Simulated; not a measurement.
# GdTiGe

**What was measured.** A cell as deposited of tetragonal GdTiGe (space group P4/nmm), temperature not stated, from the Crystallography Open Database (1999), has a, c = 4.069, 7.725 Å and 21.32 Å³/atom.

The computed numbers are results of PBE+U (U_eff = 6 eV on Gd 4f), scalar-relativistic (collinear spin) in a plane-wave PAW code at 420 eV, Γ-centred 6×6×4 mesh, 0.05 eV Gaussian smearing; PAW files: the program's generated set soft_2.

```
Gd Ti Ge
1.0
     4.07856    0.00000    0.00000
     0.00000    4.07856    0.00000
     0.00000    0.00000    7.78903
Gd Ti Ge
2 2 2
Direct
  0.50000 0.00000 0.65186
  0.00000 0.50000 0.34814
  0.00000 0.00000 0.00000
  0.50000 0.50000 0.00000
  0.50000 0.00000 0.23458
  0.00000 0.50000 0.76542
```

The chain of runs began from a cell as deposited in COD, expanded in volume.

Magnetic state: ferromagnetic, site spin moments Gd 7.24; Ti -0.44 μB.

The cell above was scaled in volume, and shape and atoms were relaxed at each volume within its symmetry. Energies are counted from the cell above.

The cell is relaxed to zero pressure at this level.

| V (Å³/atom) | ΔE (meV/atom) | P (GPa) | largest moment (μB) |
| --- | --- | --- | --- |
| 20.41 | 18.3 | 5.2 | 7.23 |
| 20.73 | 9.4 | 3.6 | 7.23 |
| 21.16 | 2.3 | 1.7 | 7.24 |
| 21.59 | 0.0 | 0.0 | 7.24 |
| 22.03 | 2.1 | -1.6 | 7.24 |
| 22.46 | 8.2 | -2.9 | 7.24 |
| 23.11 | 23.9 | -4.7 | 7.25 |
| 23.75 | 46.0 | -6.1 | 7.25 |

**Question.** What do the points give for the equilibrium volume, the bulk modulus and its pressure derivative (third-order Birch–Murnaghan)?

**Answer.** V0 = 21.59 Å³/atom, B0 = 81 GPa, B0′ = 4.7.

B0·V0 = 81.4 GPa × 21.59 Å³ = 10.97 eV/atom sets the scale: near the minimum ΔE ≈ ½ B0 V0 x², with x = V/V0 − 1, and a pressure of 0.8 GPa squeezes the volume by about 1 %. At the ends of the curve: x = −5.5 % predicts 16.5 meV/atom and the run gives 18.3; x = +10.0 % predicts 55.1 meV/atom and the run gives 46.0. The lopsidedness is anharmonic: atoms resist being pushed together more than being pulled apart.

**Comparison.** The computed cell (4.079, 7.789 Å, 21.59 Å³/atom) differs from the database's by +1.3 % in volume, about +0.4 % in length. PBE tends to overestimate volumes, and a Hubbard U, which takes the open shell out of the bonding, usually adds to that.

These numbers lack spin–orbit coupling. The run wasn't fully tested for a lower electronic state. Site moments are of spin, integrated over atomic spheres.

Run times: 8 of the runs behind this (inputs of 6 atoms) took 60 to 75 s of wall time each (median 66 s), on 4 threads of Arm Neoverse V1. Launch command: `dft run input.yaml --threads 4 --pin off --max-ram 8192MiB --backend cpu --events-out ev --progress --plain --runs-dir out`. The hosts were shared, so the times are rough. The program was a development build.
